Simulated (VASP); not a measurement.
# Li2O (Fm-3m) in VASP: further runs, part 2 of 2

VASP 6.6.1. Earlier steps stand in the parts before.

### 3 Relaxation of cell and atoms, PBE

This run uses another cell than the first one, of 8.21 Å³/atom, 0.996 times its volume.

The input, INCAR:

```
SYSTEM = Li2O
ALGO = Normal
EDIFF = 1E-7
EDIFFG = -0.005
ENCUT = 600
GGA = PE
IBRION = 2
ISIF = 3
ISMEAR = 0
LASPH = .True.
LCHARG = .False.
LREAL = .False.
LWAVE = .False.
NELM = 100
NSW = 100
PREC = Accurate
SIGMA = 0.02
```

The input, KPOINTS:

```
k-points
0
Gamma
  8 8 8
  0 0 0
```

The input, POSCAR:

```
Li2O
1.0
    0.0000000000      2.3095000000      2.3095000000
    2.3095000000      0.0000000000      2.3095000000
    2.3095000000      2.3095000000      0.0000000000
Li O
2 1
Direct
    0.2500000000      0.2500000000      0.2500000000
    0.7500000000      0.7500000000      0.7500000000
    0.0000000000      0.0000000000      0.0000000000
```

Potentials or basis: VASP PAW PBE potentials, release 64 (Li_sv, O).

Launch:

```
> cat potpaw_PBE.64/Li_sv/POTCAR potpaw_PBE.64/O/POTCAR > POTCAR
> mpirun -np 1 vasp_std > vasp.out
```

Run time: 5.7 s. Hardware: 1 thread of Intel Xeon 6975P-C (Granite Rapids), shared host; peak memory 0.14 GiB.

Results (log left out):

| Quantity | Value |
| --- | --- |
| Free energy | -14.3499 eV |
| Pressure after relaxing | 0.1 GPa |
| Band gap on the k mesh | 4.97 eV, indirect (least direct gap 5.28 eV) |

Final structure:
```
CELL_PARAMETERS angstrom
0.00000 2.30950 2.30950
2.30950 0.00000 2.30950
2.30950 2.30950 0.00000
ATOMIC_POSITIONS crystal
Li 0.25000 0.25000 0.25000
Li 0.75000 0.75000 0.75000
O 0.00000 0.00000 0.00000
```

Levels at points of the mesh, in eV from the valence-band top:
```
           k point  band 3  band 4  band 5  band 6  band 7  band 8  band 9  band 10
(0.00, 0.00, 0.00)  -15.45    0.00    0.00    0.00    5.28   11.94   11.94    11.94
(0.50, 0.00, 0.00)  -15.22   -2.77   -0.45   -0.45    9.21    9.82   12.06    12.06
(0.50, 0.50, 0.00)  -15.18   -1.60   -1.38   -1.38    4.97   13.54   13.54    14.73
```

Caveat: the cutoff is under 1.25 times the usual one of these potentials, so pressure, stress and relaxed cells hold a basis-set (Pulay) error; the relaxation stopped at its first step, so nothing moved. A k mesh can miss the band edges.

### 4 Single point, PBE

The input, INCAR:

```
SYSTEM = Li2O
PREC = Accurate
ENCUT = 520
EDIFF = 1E-7
ISMEAR = 0
SIGMA = 0.05
LREAL = .False.
LASPH = .True.
NELM = 100
ALGO = Fast
ISIF = 2
LWAVE = .False.
LCHARG = .False.
GGA = PE
NBANDS = 13
```

The input, KPOINTS:

```
regular mesh
0
Gamma
  8 8 8
  0 0 0
```

The input, POSCAR:

```
Li2O
1.0
    0.0000000000      2.3129114561      2.3129114561
    2.3129114561      0.0000000000      2.3129114561
    2.3129114561      2.3129114561      0.0000000000
Li O
2 1
Direct
    0.2500000000      0.2500000000      0.2500000000
    0.7500000000      0.7500000000      0.7500000000
    0.0000000000      0.0000000000      0.0000000000
```

Potentials or basis: VASP PAW PBE potentials, release 64 (Li_sv, O).

Launch:

```
> cat potpaw_PBE.64/Li_sv/POTCAR potpaw_PBE.64/O/POTCAR > POTCAR
> mpirun -np 1 vasp_std > vasp.out
```

OUTCAR:

```text
SYSTEM = Li2O
   PREC = Accurate
   ENCUT = 520
   EDIFF = 1E-7
   ISMEAR = 0
   LREAL = .False.
   LASPH = .True.
   NELM = 100
   ISIF = 2
   GGA = PE

 ion  position               nearest neighbor table
   1  0.250  0.250  0.250-   3 2.00   3 2.00   3 2.00   3 2.00   2 2.31   2 2.31   2 2.31   2 2.31
                             2 2.31   2 2.31
   2  0.750  0.750  0.750-   3 2.00   3 2.00   3 2.00   3 2.00   1 2.31   1 2.31   1 2.31   1 2.31
                             1 2.31   1 2.31
   3  0.000  0.000  0.000-   2 2.00   2 2.00   2 2.00   1 2.00   2 2.00   1 2.00   1 2.00   1 2.00

  LATTYP: Found a face centered cubic cell.
 ALAT       =     4.6258229122
[... 582 lines left out ...]
  --------------------------------------------------------------------------------------
  -------------------------------------------------------------------------------------
  Total        0.0017204      0.0017204      0.0017204     -0.0000000     -0.0000000      0.0000000
  in kB        0.1113889      0.1113889      0.1113889     -0.0000000     -0.0000000      0.0000000
  external PRESSURE =       0.1113889 kB  Pullay stress =       0.0000000 kB

 VOLUME and BASIS-vectors are now :
 -----------------------------------------------------------------------------
  energy-cutoff  :      520.00
  volume of cell :       24.75
      direct lattice vectors                 reciprocal lattice vectors
     0.000000000  2.312911456  2.312911456    -0.216177752  0.216177752  0.216177752
     2.312911456  0.000000000  2.312911456     0.216177752 -0.216177752  0.216177752
     2.312911456  2.312911456  0.000000000     0.216177752  0.216177752 -0.216177752

 POSITION                                       TOTAL-FORCE (eV/Angst)
 -----------------------------------------------------------------------------------
      1.15646      1.15646      1.15646         0.000000      0.000000      0.000000
      3.46937      3.46937      3.46937        -0.000000     -0.000000     -0.000000
      0.00000      0.00000      0.00000        -0.000000      0.000000      0.000000
 -----------------------------------------------------------------------------------
    total drift:                               -0.000000      0.000000      0.000000

  FREE ENERGIE OF THE ION-ELECTRON SYSTEM (eV)
  ---------------------------------------------------
  free  energy   TOTEN  =       -14.3472513982 eV

  energy  without entropy=      -14.3472513982  energy(sigma->0) =      -14.34725140
```

OSZICAR:

```text
N       E                     dE             d eps       ncg     rms          rms(c)
DAV:   1     0.449954373942E+02    0.44995E+02   -0.58159E+03   754   0.991E+02
DAV:   2    -0.108070227885E+02   -0.55802E+02   -0.53900E+02   960   0.222E+02
DAV:   3    -0.160566614170E+02   -0.52496E+01   -0.52090E+01  1353   0.487E+01
DAV:   4    -0.161242090807E+02   -0.67548E-01   -0.67545E-01   878   0.696E+00
[... 10 lines left out ...]
RMM:  15    -0.143472497904E+02   -0.18742E-05   -0.27004E-05  1125   0.270E-02    0.269E-03
RMM:  16    -0.143472507091E+02   -0.91874E-06   -0.95821E-06  1097   0.165E-02    0.477E-04
RMM:  17    -0.143472514413E+02   -0.73220E-06   -0.36024E-06   960   0.965E-03    0.134E-03
RMM:  18    -0.143472513017E+02    0.13963E-06   -0.12940E-06   891   0.585E-03    0.783E-05
RMM:  19    -0.143472513982E+02   -0.96488E-07   -0.53805E-07   756   0.360E-03
   1 F= -.14347251E+02 E0= -.14347251E+02  d E =-.868615E-25
```

stdout:

```text
POSCAR found type information on POSCAR LiO
 POSCAR found :  2 types and       3 ions
 scaLAPACK will be used
 LDA part: xc-table for (Slater+PW92), standard interpolation
 POSCAR, INCAR and KPOINTS ok, starting setup
 FFT: planning ... GRIDC
 FFT: planning ... GRID_SOFT
 FFT: planning ... GRID
 WAVECAR not read
 entering main loop
WARNING in EDDRMM: call to ZHEGV failed, returncode =   8  4     11
WARNING in EDDRMM: call to ZHEGV failed, returncode =   8  4     13
WARNING in EDDRMM: call to ZHEGV failed, returncode =   6  3      5
 num prob RMM:  18    -0.143472513017E+02    0.13963E-06   -0.12940E-06   891   0.585E-03    0.783E-05
```

Wall time 5.2 s (1 thread of Intel Xeon 6975P-C (Granite Rapids), shared host); peak memory 0.13 GiB.

Results:

| Item | Value |
| --- | --- |
| Free energy | -14.3473 eV |
| Band gap on the k mesh | 4.96 eV, indirect (least direct gap 5.25 eV) |

Caveat: the cutoff is under 1.25 times the usual one of these potentials, so pressure, stress and relaxed cells hold a basis-set (Pulay) error.

### 5 The runs side by side

```csv
task,cell,cutoff (eV),smearing,gap on the mesh (eV)
single point,"Fm-3m, 8.25 Å³/atom",520,gaussian 0.02 eV,4.96
relaxation of cell and atoms,relaxed,600,gaussian 0.02 eV,4.97
single point,"Fm-3m, 8.25 Å³/atom",520,gaussian 0.05 eV,4.96
```

Alike in all rows: level PBE; potentials or basis VASP PAW PBE potentials, release 64 (Li_sv, O); no spin polarisation; k mesh 8 × 8 × 8.

Caveats: the cutoff is under 1.25 times the usual one of these potentials, so pressure, stress and relaxed cells hold a basis-set (Pulay) error; the relaxation stopped at its first step, so nothing moved (some runs).

Absolute energies hang on the potentials; compare differences alone.
